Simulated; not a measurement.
## Two runs on TaNi₃

The cell is COD entry 1522612, as deposited and not checked against the literature; nothing was relaxed.

First run: DFT, PBE, PAW with the program's default frozen-core files, scalar-relativistic.

Command: `dft run input.yaml --threads 1 --pin off --max-ram 6144MiB --backend cpu --events-out ev --progress --plain --runs-dir out` The run took 2.2 min on 1 thread of Arm Neoverse V2, with other jobs on the host, peak memory 0.83 GiB.

```yaml
crystal:
  lattice:
    - [-1.8135, 1.8135, 3.7275]
    - [1.8135, -1.8135, 3.7275]
    - [1.8135, 1.8135, -3.7275]
  atoms:
    - { symbol: Ta, position: [0.0, 0.0, 0.0] }
    - { symbol: Ni, position: [0.75, 0.25, 0.5], spin: 1.5 }
    - { symbol: Ni, position: [0.25, 0.75, 0.5], spin: 1.5 }
    - { symbol: Ni, position: [0.5, 0.5, 0.0], spin: 1.5 }
magnetization:
  spin_polarized: true
kpoints:
  mp_grid: { grid: [13, 13, 13] }
  band_path:
    path:
      - [0.0, 0.0, 0.0]
      - [0.0, 0.0, 0.5]
      - [0.25, 0.25, 0.25]
      - [0.0, 0.5, 0.0]
      - [0.0, 0.0, 0.0]
      - [0.5, 0.5, -0.5]
      - [0.3091752122, 0.6908247878, -0.3091752122]
      - [-0.3091752122, 0.3091752122, 0.3091752122]
      - [0.0, 0.0, 0.0]
    npoints: 14
scf:
  occupations: { method: fermi_dirac, width: 0.05 }
hamiltonian:
  xc: pbe
  pseudopotentials: { kind: paw }
output:
  forces: true
  stress: true
  eigenvalues: true
  efg: { contact_densities: true }
  populations: true
  bader: true
  dos: { projected: true, de: 0.2, e_range: [-14, 8] }
  write_density: true
  write_potential: true
  elf: true
  volumetric_format: npy
```

Result: converged; pressure 2.40 GPa; moment 0.00 μB; 13 SCF iterations.

Spin–orbit coupling is left out, though it moves levels of the heavy atoms by tenths of an eV or more.

The input is then changed:

```diff
@@ -6,9 +6,7 @@
   atoms:
     - { symbol: Ta, position: [0.0, 0.0, 0.0] }
-    - { symbol: Ni, position: [0.75, 0.25, 0.5], spin: 1.5 }
-    - { symbol: Ni, position: [0.25, 0.75, 0.5], spin: 1.5 }
-    - { symbol: Ni, position: [0.5, 0.5, 0.0], spin: 1.5 }
-magnetization:
-  spin_polarized: true
+    - { symbol: Ni, position: [0.75, 0.25, 0.5] }
+    - { symbol: Ni, position: [0.25, 0.75, 0.5] }
+    - { symbol: Ni, position: [0.5, 0.5, 0.0] }
 kpoints:
   mp_grid: { grid: [13, 13, 13] }
@@ -36,6 +34,4 @@
   efg: { contact_densities: true }
   populations: true
-  bader: true
-  dos: { projected: true, de: 0.2, e_range: [-14, 8] }
   write_density: true
   write_potential: true
```

(1) Predict the outcome of the changed run.

Results:

(1) It converged; pressure 2.40 GPa; 6 SCF iterations.
